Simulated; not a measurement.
Field gradients at the nuclei in YBe13

The cell is a Materials Project structure (computed, not necessarily an observed phase), atoms as given.

```cif
data_YBe13
_symmetry_space_group_name_H-M 'Fm-3c'
_symmetry_Int_Tables_number 226
_cell_length_a 10.2091
_cell_length_b 10.2091
_cell_length_c 10.2091
_cell_angle_alpha 90.000
_cell_angle_beta 90.000
_cell_angle_gamma 90.000
loop_
_atom_site_label
_atom_site_type_symbol
_atom_site_symmetry_multiplicity
_atom_site_Wyckoff_symbol
_atom_site_fract_x
_atom_site_fract_y
_atom_site_fract_z
Y Y 8 a 0.2500 0.7500 0.7500
Be3 Be 8 b 0.5000 0.0000 0.0000
Be5 Be 96 i 0.8864 0.5000 0.1762
```

One atom of each set is listed; the run and its k-mesh use a cell of 28 atoms with edges of 7.22, 7.22, 7.22 Å.

The numbers come from a DFT calculation (PBE, plane waves and PAW, scalar-relativistic, 420 eV cutoff, Γ-centred 5×5×5 k-points, Fermi–Dirac smearing 0.05 eV).

Conventions: |V_zz| ≥ |V_yy| ≥ |V_xx|, η = (V_xx − V_yy)/V_zz, C_Q = eQV_zz/h. ν_Q = 3|C_Q|/[2I(2I − 1)].

⁹Be: I = 3/2, Q = 52.88 mb. Nuclear quadrupole moments: year-2017 set (Pyykkö).

Task: What field gradients does the calculation give at each kind of site?

Result: 

```json
{"site": "Be3", "atoms": "2", "first shell": "12 Be at 2.14 Å", "C_Q (MHz)": "0", "η": "–", "ν_Q (MHz)": "0"}
{"site": "Be5", "atoms": "24", "first shell": "10 Be at 2.14–2.32 Å", "C_Q (MHz)": "0.184", "η": "0.64", "ν_Q (MHz)": "0.092"}
```

Be3 sits on a cubic site, where every gradient vanishes.

Y has no stable isotope with a ground-state quadrupole moment in the table, so these sites are left out.

The run finds no gap above 0.1 eV (a metal, or nearly one), so the gradients can move by 10 % or more with the k-mesh.

The run behind this (28 atoms in its input) took 20 s (wall time) on one thread of Arm Neoverse V1. The command was `dft run input.yaml --threads 1 --pin off --max-ram 2560MiB --backend cpu --events-out ev --progress --plain --runs-dir out`. The host was shared, and the program was a development build.
